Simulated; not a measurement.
Density of states of MoWSe4 (P-6m2, a = 3.278 Å, b = 3.278 Å, c = 12.765 Å, α = 90.00°, β = 90.00°, γ = 120.00°), in states per eV and primitive cell, averaged over bins of 0.4 eV. Computed with an electronic-structure code, DFT PBE+D3(BJ), scalar-relativistic, plane waves, PAW.

Plane waves to 420 eV, a k mesh through Γ of 9×9×2 on the computed 6-atom cell and Gaussian smearing (0.02 eV); no spin polarisation.

The cell is relaxed at this level. The states (both spins) are summed by tetrahedra on a 14×14×3 mesh at the self-consistent density. Energies are bin centres; the table starts no lower than −8 eV and ends at 6 eV, or lower where the solved bands end.

The gap is 0.80 eV at this level, with the zero inside it.

```tsv
E − E_F (eV)	total	Se 4p	Mo 4d	W 5d	Se 4s
-7.25	0.34	0.22	0.01	0.05	0.02
-6.85	1.36	0.90	0.03	0.22	0.05
-6.45	3.13	2.09	0.24	0.42	0.09
-6.05	5.06	3.35	0.69	0.66	0.11
-5.65	4.91	3.32	0.81	0.47	0.13
-5.25	2.78	1.79	0.29	0.39	0.14
-4.85	4.34	2.76	0.52	0.65	0.21
-4.45	5.33	3.28	0.87	0.67	0.27
-4.05	4.10	2.58	0.66	0.61	0.12
-3.65	5.94	3.47	1.20	1.04	0.10
-3.25	3.51	1.96	0.73	0.67	0.07
-2.85	6.97	4.28	1.21	1.13	0.20
-2.45	6.21	3.88	1.09	0.97	0.10
-2.05	4.85	3.13	0.79	0.73	0.05
-1.65	4.96	2.00	1.57	1.19	0.06
-1.25	4.65	1.78	1.34	1.34	0.05
-0.85	1.40	0.44	0.35	0.55	0.03
-0.45	0.13	0.04	0.03	0.05	0.01
-0.05	0.00	0.00	0.00	0.00	0.00
0.35	0.10	0.03	0.04	0.02	0.00
0.75	2.55	0.75	1.25	0.39	0.06
1.15	4.57	1.20	2.26	0.83	0.08
1.55	7.73	2.32	2.92	1.96	0.14
1.95	7.54	2.76	1.44	2.87	0.11
2.35	5.04	1.94	0.81	1.88	0.13
2.75	3.92	1.73	0.85	1.05	0.09
3.15	4.11	1.82	1.13	0.77	0.16
3.55	2.10	0.98	0.21	0.73	0.06
3.95	2.18	0.86	0.15	0.76	0.10
```

The columns after the total are the main Löwdin projections on the occupied valence shells of the potentials; 4 others are left out. The rest of the total lies in those, in shells that are empty in the free atom, which aren't projected, and between the atoms.

Spin-orbit coupling is left out, which matters for the bands of heavy elements.

A ferromagnetic start lost its moments in a first run, so spin was left out; other magnetic orders weren't tried.

Whether MoWSe4 exists in this form wasn't checked.

Run time: the PBE+D3(BJ) single point behind this (6 atoms in its input) needed 3.8 min (wall time) on one thread (processor not recorded). The program was a development build.
